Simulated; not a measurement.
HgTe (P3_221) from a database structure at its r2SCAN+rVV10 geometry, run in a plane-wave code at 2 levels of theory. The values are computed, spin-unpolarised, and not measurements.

The LDA input:
```yaml
crystal:
  lattice:
    - [4.5630850801, 0.0, 0.0]
    - [-2.28154254, 3.951747599, 0.0]
    - [0.0, 0.0, 10.2916952508]
  atoms:
    - { symbol: Hg, position: [0.6680495449, 0.6680495449, 0.0] }
    - { symbol: Hg, position: [0.3319504551, 0.0, 0.6666666667] }
    - { symbol: Hg, position: [0.0, 0.3319504551, 0.3333333333] }
    - { symbol: Te, position: [0.5290898329, 0.5290898329, 0.5] }
    - { symbol: Te, position: [0.4709101671, 0.0, 0.1666666667] }
    - { symbol: Te, position: [0.0, 0.4709101671, 0.8333333333] }
kpoints:
  mp_grid: { grid: [6, 6, 4] }
  band_path:
    path:
      - [0.0, 0.0, 0.0]
      - [0.5, 0.0, 0.0]
      - [0.3333333333, 0.3333333333, 0.0]
      - [0.0, 0.0, 0.5]
      - [0.5, 0.0, 0.5]
      - [0.3333333333, 0.3333333333, 0.5]
      - [0.0, 0.0, 0.05]
    npoints: 1
hamiltonian:
  xc: lda
scf:
  occupations: { method: fixed }
  n_extra_bands: 5
output:
  forces: true
  stress: true
  eigenvalues: true
```

Main results, then, where recorded, the levels near the gap in eV from the Fermi energy (columns number the bands from 0), one row a point of the path (Γ, M, K, A, L, H, Γ–A (0.10)):
```
Crystal: 6 atoms, lattice volume = 185.582 Å³
Symmetry: 6 space group operations
Space group: P3221 (ITA 154)
```
```
Basis set: ecut = 420 eV, 3653 PW (Γ)
k-points: 24 of 144 (time reversal used)
SCF converged after 7 iterations
Free energy (F): -61049.359307 eV
Fermi energy:    9.590286 eV
--- Forces (eV/Å), atoms counted from 1 ---
  atom   1  Hg    -0.02639    -0.04570      0.00000
  atom   2  Hg      0.05277      0.00000      0.00000
  atom   3  Hg    -0.02639      0.04570      0.00000
  atom   4  Te    -0.03869    -0.06701      0.00000
  atom   5  Te      0.07738      0.00000      0.00000
  atom   6  Te    -0.03869      0.06701      0.00000
--- Stress (GPa, compression-positive) ---
       -2.289294       0.000000       0.000000
        0.000000      -2.289294       0.000000
        0.000000       0.000000      -2.548184
  P = ⅓ Tr σ = -2.3756 GPa (-23.756 kbar)
```
```tsv
band_51	band_52	band_53	band_54	band_55	band_56
-0.238	-0.191	-0.191	0.480	2.065	2.065
-1.453	-1.115	-0.928	0.501	1.350	1.655
-1.498	-1.053	-1.053	0.659	1.452	1.452
-0.255	-0.255	0.000	1.331	1.331	1.983
-2.017	-1.166	-0.899	0.857	1.374	2.278
-2.487	-2.120	-0.984	1.647	2.095	2.095
-0.236	-0.214	-0.166	0.492	2.040	2.080
```

With LDA the valence top lies at A and the conduction bottom at Γ, 0.48 eV higher; the smallest vertical gap, at Γ–A (0.10 of the way from Γ), is 0.66 eV. The lowest empty level at M lies only 21 meV higher, so the place of the conduction bottom isn't settled.

r2SCAN. Against the first input these blocks differ (the band path and keys that only write files left aside):
```yaml
hamiltonian:
  xc: r2scan
```

```
Basis set: ecut = 500 eV, 4711 PW (Γ)
k-points: 24 of 144 (time reversal used)
SCF converged after 7 iterations
Free energy (F): -62468.898173 eV
Fermi energy:    9.697218 eV
--- Forces (eV/Å), atoms counted from 1 ---
  atom   1  Hg    -0.00471    -0.00815      0.00000
  atom   2  Hg      0.00942      0.00000      0.00000
  atom   3  Hg    -0.00471      0.00815      0.00000
  atom   4  Te    -0.00734    -0.01271      0.00000
  atom   5  Te      0.01467      0.00000      0.00000
  atom   6  Te    -0.00734      0.01271      0.00000
--- Stress (GPa, compression-positive) ---
        1.094898       0.000000       0.000000
        0.000000       1.094898       0.000000
        0.000000       0.000000       1.079242
  P = ⅓ Tr σ = 1.0897 GPa (10.897 kbar)
```
```tsv
band_51	band_52	band_53	band_54	band_55	band_56
-0.256	-0.200	-0.200	0.754	2.512	2.512
-1.485	-1.126	-0.936	0.815	1.737	1.975
-1.536	-1.054	-1.054	1.026	1.780	1.780
-0.274	-0.274	0.000	1.716	1.716	2.502
-2.039	-1.151	-0.878	1.159	1.627	2.740
-2.497	-2.153	-0.920	1.902	2.416	2.416
-0.254	-0.224	-0.173	0.769	2.479	2.536
```

r2SCAN gives an indirect gap of 0.75 eV, from A to Γ; the least direct gap is 0.94 eV at Γ–A (0.10 of the way from Γ). The mean pressure is +1.09 GPa (compression positive), so r2SCAN would enlarge the cell's volume.

Totals of different functionals can't be compared.

Spin-orbit coupling is left out; in compounds of Pb, Bi, Tl or Hg it can lower a gap by up to about 1 eV, split its edges or invert the bands.

Cost: 5 timed runs behind this (inputs of 6 atoms) needed 9.7 to 97 s of wall time each (median 23 s), on 2 threads of AMD EPYC 7R13 (Zen 3). Of these: LDA single point, 9.7 s; r2SCAN single point, 20 s; r2SCAN+rVV10 relaxation, 97 s. Launch command: `dft run input.yaml --threads 2 --pin off --max-ram 18432MiB --backend cpu --events-out ev --progress --plain --runs-dir out`. Each time covers all that its run computed. The hosts were shared, and the program was a development build.
